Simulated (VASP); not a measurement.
A run of VASP 6.6.1:

The input INCAR:

```
  PREC = Accurate
  ENCUT = 600
  EDIFF = 1E-6
  ISMEAR = -1
  SIGMA = 0.05
  LREAL = False
  LASPH = True
  NELM = 60
  ALGO = Normal
  ISIF = 3
  LWAVE = False
  LCHARG = False
  GGA = BO
  LUSE_VDW = True
  AGGAC = 0.0
  PARAM1 = 0.1833333333
  PARAM2 = 0.22
  IBRION = 2
  NSW = 60
  EDIFFG = -0.005
```

KPOINTS

```
Automatic mesh
0
Gamma
  8 8 8
```

POSCAR

```
Li2Se
1.0
    0.0000000000      3.0025000000      3.0025000000
    3.0025000000      0.0000000000      3.0025000000
    3.0025000000      3.0025000000      0.0000000000
Se Li
1 2
Direct
    0.0000000000      0.0000000000      0.0000000000
    0.7500000000      0.7500000000      0.7500000000
    0.2500000000      0.2500000000      0.2500000000
```

Potentials or basis: VASP PAW PBE potentials, release 64 (Se, Li_sv).

Launch:

```sh
$ cat potpaw_PBE.64/Se/POTCAR potpaw_PBE.64/Li_sv/POTCAR > POTCAR
$ mpirun -np 1 vasp_std > vasp.out
```

Hardware: 1 thread of AMD EPYC 9R45 (Zen 5), on a shared host.

Estimate the wall time of this run.

It took 2.1 min on 1 thread of AMD EPYC 9R45 (Zen 5), with other jobs on the host, peak memory 0.45 GiB. Counts: scf iterations 32, k points 29, ion steps 5.
